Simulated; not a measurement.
# RbAu: bands on a fine mesh, and optics

What do the bands imply for light and for carriers? Levels are solved on a fine mesh after the ground state. Runs: unnamed-code LAPW in place of Elk (LAPW).

Method: DFT LDA, all-electron LAPW, scalar-relativistic unless said, in the unnamed code.

**1. The starting structure**

The structure is cubic, space group Pm-3m (No. 221). The conventional cell has a = 4.098 Å, b = 4.098 Å, c = 4.098 Å, α = 90.00°, β = 90.00°, γ = 90.00°. Rb (site symmetry m-3m) has 8 Au at 3.55 Å as nearest neighbours. Au (site symmetry m-3m) is surrounded by 8 Rb at 3.55 Å.

Coordinates:

```
CELL_PARAMETERS angstrom
4.09800 0.00000 0.00000
0.00000 4.09800 0.00000
0.00000 0.00000 4.09800
ATOMIC_POSITIONS crystal
Rb 0.50000 0.50000 0.50000
Au 0.00000 0.00000 0.00000
```

Cartesian axes are those of the input's lattice vectors. The structure goes back to a database entry.

**2. unnamed-code LAPW in place of Elk, fine mesh, LAPW**

Input file input.yaml:

```yaml
crystal:
  lattice:
    - [4.098, 0.0, 0.0]
    - [0.0, 4.098, 0.0]
    - [0.0, 0.0, 4.098]
  atoms:
    - { symbol: Rb, position: [0.5, 0.5, 0.5] }
    - { symbol: Au, position: [0.0, 0.0, 0.0] }
kpoints:
  mp_grid: { grid: [8, 8, 8] }
scf:
  occupations: { method: fixed }
hamiltonian:
  xc: lda
  pseudopotentials: { kind: all_electron, lapw: { basis_error: 0.001 } }
output:
  forces: true
  stress: true
  eigenvalues: true
  eigenstates:
    nscf_kmesh: { grid: [12, 12, 12] }
    de_dk: true
    e_range: [-9, 10.15395]
  optics:
    e_range: [0, 25]
    de: 0.2
    sigma: 0.15
    bands: { spectra_wanted_up_to: 25 }
    nscf_kmesh: { grid: [12, 12, 12] }
checkpoint:
  write: ck
  write_wavefunctions: false
```

The run is started by

```
dft run input.yaml --threads 1 --pin off --max-ram 3072MiB --backend cpu --events-out ev --progress --plain --runs-dir out
```

Log:

```text
LAPW: plane waves up to 5.869 Å⁻¹, error target 1.0e-3 eV per atom; small_component_spin mean_spin; Rb in spheres of 1.659 Å, 25 of its electrons in bands, Dirac shells []; Au in spheres of 1.890 Å, 33 of its electrons in bands, Dirac shells [] (how accurate: hamiltonian.pseudopotentials.lapw.basis_error, Limitations)
Engine: dft
Pseudopotentials: kind: all_electron
Pseudopotential: Rb, LAPW, valence charge 25, lapw/all_electron/scalar/gaussian/Rb, Koelling and Harmon's equation, gaussian nucleus
Pseudopotential: Au, LAPW, valence charge 33, lapw/all_electron/scalar/gaussian/Au, Koelling and Harmon's equation, gaussian nucleus
Functional definition: SPW92
  exchange = slater_x
  correlation = pw_c
davidson cushion auto → on  (no smearing: the cushion is to keep the highest requested band from converging to the state above it; pin scf.eigensolver.cushion to override)
Crystal: 2 atoms, lattice volume = 68.820 Å³
Basis set: ecut = 131.2191965903342 eV, 251 PW (Γ), exchange–correlation at level 2
Bands: 35, of which v1, the nominal top of the filled ones, is band 29 counted from 1 (28 counted from 0)
Symmetry: 48 space group operations
Space group: Pm-3m (ITA 221), of the structure as read, at distance tolerance 4.1e-5 Å
k-points: 35 of 512
Non-local potential: Rb, projectors of the file, none
Non-local potential: Au, projectors of the file, none
Initial density: superposition of atomic densities (chi_scale 0.1, normalization cell, long waves kept (reshape's long-wave potential 0.00 eV rms))
Initial wavefunctions: plane waves of lowest kinetic energy (no species holds an atomic orbital)
Functional: x = slater, c = lda
iter 1 solved again at ethr=1.38e-4 eV; its pass at ethr=1.00e-1 eV (dr2=8.00e-2 eV) is discarded
SCF iter   1: F=—  HF=-597967.097408 eV  |F-HF|=—  |Δ(HF+E_count)|=         —  Δρ=6.14e-3  dr2=7.98e-2  ethr=1.38e-4  ⟨swp⟩=3.0  Hψ=7439  notcnv=0
preconditioner: auto → Resta (q_TF=auto, 2.652 Å⁻¹)  ε∞=4.3  [insulator: Δε(μ)=0.178 eV  Ē_g=10.437 eV  n_scr=18 (ndim 8)  ℏωp=19.0 eV  f_vac=0.208  ε∞_Penn≈4.3]
SCF iter   2: F=—  HF=-597967.045231 eV  |F-HF|=—  |Δ(HF+E_count)|=   5.22e-2  Δρ=6.38e-3  dr2=8.74e-2  ethr=1.38e-4  ⟨swp⟩=2.1  Hψ=3998  notcnv=0
SCF iter   3: F=—  HF=-597966.998565 eV  |F-HF|=—  |Δ(HF+E_count)|=   4.67e-2  Δρ=4.27e-3  dr2=4.15e-2  ethr=1.38e-4  ⟨swp⟩=2.0  Hψ=3928  notcnv=0
SCF iter   4: F=—  HF=-597966.989185 eV  |F-HF|=—  |Δ(HF+E_count)|=   9.38e-3  Δρ=1.98e-3  dr2=9.67e-3  ethr=7.16e-5  ⟨swp⟩=2.0  Hψ=3673  notcnv=0
iter 5 solved again at ethr=1.48e-6 eV; its pass at ethr=1.67e-5 eV (dr2=8.60e-4 eV) is discarded
SCF iter   5: F=—  HF=-597966.988382 eV  |F-HF|=—  |Δ(HF+E_count)|=   8.04e-4  Δρ=5.93e-4  dr2=8.59e-4  ethr=1.48e-6  ⟨swp⟩=2.0  Hψ=6695  notcnv=0
SCF iter   6: F=—  HF=-597966.987750 eV  |F-HF|=—  |Δ(HF+E_count)|=   6.32e-4  Δρ=1.38e-4  dr2=2.23e-5  ethr=1.48e-6  ⟨swp⟩=2.8  Hψ=4034  notcnv=0
SCF iter   7: F=—  HF=-597966.987751 eV  |F-HF|=—  |Δ(HF+E_count)|=   1.87e-6  Δρ=6.20e-5  dr2=3.43e-6  ethr=3.85e-8  ⟨swp⟩=2.1  Hψ=3993  notcnv=0
SCF iter   8: F=—  HF=-597966.987753 eV  |F-HF|=—  |Δ(HF+E_count)|=   1.32e-6  Δρ=8.46e-6  dr2=6.51e-8  ethr=5.91e-9  ⟨swp⟩=3.0  Hψ=4199  notcnv=0
SCF iter   9: F=—  HF=-597966.987753 eV  |F-HF|=—  |Δ(HF+E_count)|=   1.04e-8  Δρ=2.13e-6  dr2=3.82e-9  ethr=1.12e-10  ⟨swp⟩=3.0  Hψ=4203  notcnv=0
SCF iter  10: F=—  HF=-597966.987753 eV  |F-HF|=—  |Δ(HF+E_count)|=   1.20e-8  Δρ=1.31e-6  dr2=1.39e-9  ethr=6.59e-12  ⟨swp⟩=3.0  Hψ=4175  notcnv=0
SCF iter  11: F=—  HF=-597966.987753 eV  |F-HF|=—  |Δ(HF+E_count)|=   3.38e-9  Δρ=4.88e-7  dr2=2.52e-10  ethr=5.61e-12 (applied; sched 2.39e-12)  ⟨swp⟩=3.0  Hψ=4142  notcnv=0
SCF iter  12: F=—  HF=-597966.987753 eV  |F-HF|=—  |Δ(HF+E_count)|=  3.49e-10  Δρ=1.06e-7  dr2=1.15e-11  ethr=5.33e-12 (applied; sched 1.00e-12)  ⟨swp⟩=2.0  Hψ=3990  notcnv=0
SCF iter  13: F=-597966.987753 eV  HF=-597966.987753 eV  |F-HF|=4.66e-10  |Δ(HF+E_count)|=  9.31e-10  Δρ=2.78e-8  dr2=8.28e-13  ethr=5.33e-12 (applied; sched 1.00e-12)  ⟨swp⟩=2.0  Hψ=3990  notcnv=0
SCF 1 converged in 13 iterations: F = -597966.987753 eV  dr2 = 8.28e-13
NSCF: frozen V_eff on 84 k-points
the basis was enlarged: its passes take 25.1 MiB over the memory plan, 1 of 1 planned eigensolver slots
NSCF: frozen V_eff on 84 k-points
SCF converged after 13 iterations
Free energy (F): -597966.987753 eV
Harris-Foulkes:  -597966.987753 eV  (|F-HF|=4.66e-10)
Internal energy: -597966.987753 eV  (E = F + TS)
E sigma→0 (E₀):  -597966.987753 eV
Fermi energy:    8.790048 eV
--- Per-component energies (eV) ---
  E_band       = -3568.079869
  E_kinetic    = 672308.234641
  E_xc         = -12273.629283
  E_electrostatic = -1258001.593111  (all electrons and nuclei)
  E_smearing   = -0.000000  (= −TS)
  E_closure    = 0.000000  (closes the sum)
  E_atoms      = -597961.315146  (free atoms, spherical and without spin; not in F)
  Σ components = -597966.987753   (vs F -597966.987753, Δ=0.00e0)
  Basis errors (estimates in eV, not in F): energy 2.5e-4 per atom: plane waves 2.3e-4 (1.2e-4 summed), levels above the bands 0.0e0, relativity 4.8e-9, radial functions 1.9e-5, core shells 2.0e-7; eigenvalues (radial functions only) 5.9e-5; not estimated: angular momenta, meshes, grids; target (lapw.basis_error) 1.0e-3; muffin-tin radii Rb 1.659 Å, Au 1.890 Å
--- Forces (eV/Å), atoms counted from 1 ---
  atom   1  Rb     0.00000000    -0.00000000    -0.00000000
  atom   2  Au    -0.00000000    -0.00000000    -0.00000000
  max |Σ_I F_I| component: 1.37e-30 eV/Å
--- Stress (GPa, compression-positive) ---
       -2.277752       0.000000       0.000000
        0.000000      -2.277752       0.000000
        0.000000       0.000000      -2.277752
  P = ⅓ Tr σ = -2.2778 GPa (-22.778 kbar)
--- Band table (eV; the first three rows and the last of 35) ---
  k-point 0: bands = ["-210.4361", "-210.4361", "-210.4361", "-95.3571", "-90.2067", "-90.2067", "-90.2057", "-90.2057", "-90.2057", "-68.4727", "-68.4723", "-68.4723", "-68.4723", "-68.4720", "-68.4720", "-68.4720", "-46.6840", "-46.6840", "-46.6840", "-18.0515", "-2.0249", "-2.0249", "-2.0249", "4.8102", "5.7986", "5.7986", "6.3093", "6.3093", "6.3093", "13.4119", "13.4119", "15.0845", "15.0845", "15.0845", "17.4689"]
  k-point 1: bands = ["-210.4361", "-210.4361", "-210.4361", "-95.3571", "-90.2067", "-90.2067", "-90.2057", "-90.2057", "-90.2057", "-68.4727", "-68.4723", "-68.4723", "-68.4723", "-68.4720", "-68.4720", "-68.4720", "-46.6841", "-46.6840", "-46.6840", "-18.0482", "-2.0976", "-2.0207", "-2.0207", "5.0055", "5.8138", "5.8636", "6.2996", "6.2996", "6.3147", "12.8586", "13.4048", "14.7905", "14.7905", "14.8824", "17.6440"]
  k-point 2: bands = ["-210.4361", "-210.4361", "-210.4361", "-95.3571", "-90.2067", "-90.2067", "-90.2057", "-90.2057", "-90.2057", "-68.4727", "-68.4723", "-68.4723", "-68.4723", "-68.4720", "-68.4720", "-68.4720", "-46.6844", "-46.6840", "-46.6840", "-18.0400", "-2.2648", "-2.0107", "-2.0107", "5.5087", "5.8510", "6.0688", "6.2769", "6.2769", "6.3278", "11.3617", "13.3867", "14.2428", "14.2428", "15.5281", "17.5703"]
  k-point 34: bands = ["-210.4361", "-210.4361", "-210.4361", "-95.3571", "-90.2067", "-90.2067", "-90.2057", "-90.2057", "-90.2057", "-68.4727", "-68.4723", "-68.4723", "-68.4723", "-68.4720", "-68.4720", "-68.4720", "-46.6847", "-46.6847", "-46.6847", "-17.9863", "-2.3243", "-2.3243", "-2.3243", "6.1392", "6.1392", "6.1392", "6.5742", "6.5742", "8.7900", "10.3908", "10.3908", "10.3908", "16.8618", "16.8618", "16.8618"]
--- Fermi surface from the table of eigenstates not read: on its mesh, or on one of the eight of every second point, the electrons fill whole bands (an insulator's do; a metal wants a denser output.eigenstates.nscf_kmesh) ---
```

Run time: 73 s. Hardware: 1 thread of Intel Xeon 6975P-C (Granite Rapids), shared host; peak memory 0.45 GiB.

Dielectric function (mesh 12×12×12, lines of 0.15 eV; smoothed further over energy, so single values depart from the program's file; independent particles, no excitons); n, R and the loss function are for light polarised along x:

```tsv
E (eV)	Re εxx	Im εxx	n	R	loss
1.0	8.51	0.10	2.92	0.240	0.001
2.0	10.42	4.23	3.29	0.301	0.033
3.0	6.30	10.45	3.04	0.369	0.070
4.0	-0.26	6.66	1.79	0.363	0.150
5.0	-0.72	3.33	1.16	0.311	0.287
6.0	0.20	1.87	1.02	0.171	0.527
7.0	1.01	1.83	1.24	0.108	0.419
8.0	0.16	2.28	1.11	0.196	0.436
9.0	0.27	0.61	0.68	0.099	1.381
10.0	1.13	0.48	1.09	0.013	0.318
11.0	1.52	0.63	1.26	0.025	0.232
12.0	1.88	0.71	1.39	0.038	0.176
13.0	1.81	1.52	1.44	0.076	0.272
14.0	1.49	1.15	1.30	0.052	0.325
15.0	1.78	1.46	1.43	0.072	0.276
16.0	1.29	2.15	1.38	0.120	0.341
17.0	0.62	1.23	1.00	0.087	0.649
18.0	1.31	1.31	1.26	0.063	0.381
19.0	0.99	1.62	1.20	0.093	0.450
20.0	0.64	1.62	1.09	0.114	0.536
21.0	0.49	1.70	1.06	0.131	0.543
22.0	-0.12	1.08	0.69	0.201	0.916
23.0	0.15	0.75	0.68	0.132	1.288
24.0	0.23	0.56	0.64	0.109	1.532
25.0	0.43	0.49	0.73	0.058	1.162
```

On the fine mesh the gap is 0.141 eV and the least direct gap 1.601 eV.

**3. unnamed-code LAPW in place of Elk, band extrema, LAPW**

Input file input.yaml:

```yaml
crystal:
  lattice:
    - [4.098, 0.0, 0.0]
    - [0.0, 4.098, 0.0]
    - [0.0, 0.0, 4.098]
  atoms:
    - { symbol: Rb, position: [0.5, 0.5, 0.5] }
    - { symbol: Au, position: [0.0, 0.0, 0.0] }
kpoints:
  mp_grid: { grid: [8, 8, 8] }
scf:
  occupations: { method: fixed }
hamiltonian:
  xc: lda
  pseudopotentials: { kind: all_electron, lapw: { basis_error: 0.001 } }
output:
  eigenstates:
    kpoints:
      - [0.0, 0.0, -0.5]
      - [0.003261085, 0.0, -0.5]
      - [0.00652217, 0.0, -0.5]
      - [0.013044339, 0.0, -0.5]
      - [0.0, 0.003261085, -0.5]
      - [0.0, 0.00652217, -0.5]
      - [0.0, 0.013044339, -0.5]
      - [0.0, 0.0, -0.496738915]
      - [0.0, 0.0, -0.49347783]
      - [0.0, 0.0, -0.486955661]
      - [0.002305935, 0.002305935, -0.5]
      - [0.00461187, 0.00461187, -0.5]
      - [0.009223741, 0.009223741, -0.5]
      - [0.002305935, 0.0, -0.497694065]
      - [0.00461187, 0.0, -0.49538813]
      - [0.009223741, 0.0, -0.490776259]
      - [0.001882788, 0.001882788, -0.498117212]
      - [0.003765576, 0.003765576, -0.496234424]
      - [0.007531153, 0.007531153, -0.492468847]
      - [0.001331332, 0.001331332, -0.502662665]
      - [0.002662665, 0.002662665, -0.505325329]
      - [0.005325329, 0.005325329, -0.510650658]
      - [-0.5, -0.5, -0.5]
      - [-0.496738915, -0.5, -0.5]
      - [-0.49347783, -0.5, -0.5]
      - [-0.486955661, -0.5, -0.5]
      - [-0.5, -0.496738915, -0.5]
      - [-0.5, -0.49347783, -0.5]
      - [-0.5, -0.486955661, -0.5]
      - [-0.5, -0.5, -0.496738915]
      - [-0.5, -0.5, -0.49347783]
      - [-0.5, -0.5, -0.486955661]
      - [-0.497694065, -0.497694065, -0.5]
      - [-0.49538813, -0.49538813, -0.5]
      - [-0.490776259, -0.490776259, -0.5]
      - [-0.498117212, -0.498117212, -0.498117212]
      - [-0.496234424, -0.496234424, -0.496234424]
      - [-0.492468847, -0.492468847, -0.492468847]
      - [-0.498668668, -0.498668668, -0.502662665]
      - [-0.497337335, -0.497337335, -0.505325329]
      - [-0.494674671, -0.494674671, -0.510650658]
    de_dk: true
    e_range: [-3, 3.140586842905]
checkpoint:
  read: ck
  post_process_only: true
```

The run is started by

```
dft run input.yaml --threads 1 --pin off --max-ram 3072MiB --backend cpu --events-out ev --progress --plain --runs-dir out
```

Log, shortened:

```text
LAPW: plane waves up to 5.869 Å⁻¹, error target 1.0e-3 eV per atom; small_component_spin mean_spin; Rb in spheres of 1.659 Å, 25 of its electrons in bands, Dirac shells []; Au in spheres of 1.890 Å, 33 of its electrons in bands, Dirac shells [] (how accurate: [...]
[... 4 set-up lines as earlier in the session ...]
[...]
Crystal: 2 atoms, lattice volume = 68.820 Å³
Basis set: ecut = 131.2191965903342 eV, 251 PW (Γ), exchange–correlation at level 2
Bands: 35, of which v1, the nominal top of the filled ones, is band 29 counted from 1 (28 counted from 0)
[... 2 set-up lines as earlier in the session ...]
k-points: 35 of 512
[...]
Stability of the state it starts from, as read at its close in the unpolarized treatment: not read negative (Ritz values of 1 − χ₀K, real part plus size of imaginary part, from 0.97 to 0.98, by its mixing steps under the symmetry group of the SCF that read it)
[...]
NSCF: frozen V_eff on 35 k-points
SCF 1: post-processed at a frozen density
NSCF: frozen V_eff on 41 k-points
post-processed at a frozen density (a non-self-consistent diagonalisation pass)
Frozen density: held to its close (this run's Kohn–Sham map moves it by 0.718 times the closing residual that it is held to, a close tighter than 2.5e-8 e/Å³ being held as that figure; up to 4 times is held)
Free energy (F): -597966.987753 eV
[...]
E sigma→0 (E₀):  -597966.987753 eV
Fermi energy:    8.790048 eV
[...]
--- Band table (eV; the first three rows and the last of 35) ---
[...]
```

Wall time 5.6 s (1 thread of Intel Xeon 6975P-C (Granite Rapids), shared host); peak memory 0.32 GiB.

Band extrema and masses (electron masses, negative for holes; branches count from the edge):

```tsv
side	k	valleys	level (eV)	direction	branch	mass
conduction	X	3	0.141	100	1	0.481
conduction	X	3	0.141	010	1	0.481
conduction	X	3	0.141	001	1	0.113
conduction	X	3	0.141	110	1	0.481
conduction	X	3	0.141	111	1	0.231
valence	R	1	0.000	100	1	-0.161
valence	R	1	0.000	010	1	-0.161
valence	R	1	0.000	001	1	-0.161
valence	R	1	0.000	110	1	-0.161
valence	R	1	0.000	111	1	-0.161
```

**4. All runs together**

| run | mesh | gap (eV) | direct gap (eV) | ε∞ (xx) |
| --- | --- | --- | --- | --- |
| unnamed-code LAPW in place of Elk, LAPW | 12×12×12 | 0.141 | 1.601 | 7.43 |

**5. What came out**

```
                         quantity             value
                       gap (LAPW)           0.14 eV
                 least direct gap           1.60 eV
                  ε∞ (xx, yy, zz)  7.43, 7.43, 7.43
strongest local maximum of Im εxx            3.2 eV
```

What this shows: The gap is 0.14 eV, indirect; absorption without phonons starts at 1.60 eV. It is a Kohn-Sham gap, and the spectra are not shifted. The spectra hold no excitons and no local fields. Cautions: no spin-orbit coupling on heavy atoms; semilocal gaps are low, and what follows the gap (onsets, screening, light masses) shifts with it; filled d bands lie too high at this level, so their transitions start too early; the gap is tiny at this level, and band order or a closed gap can change these values.
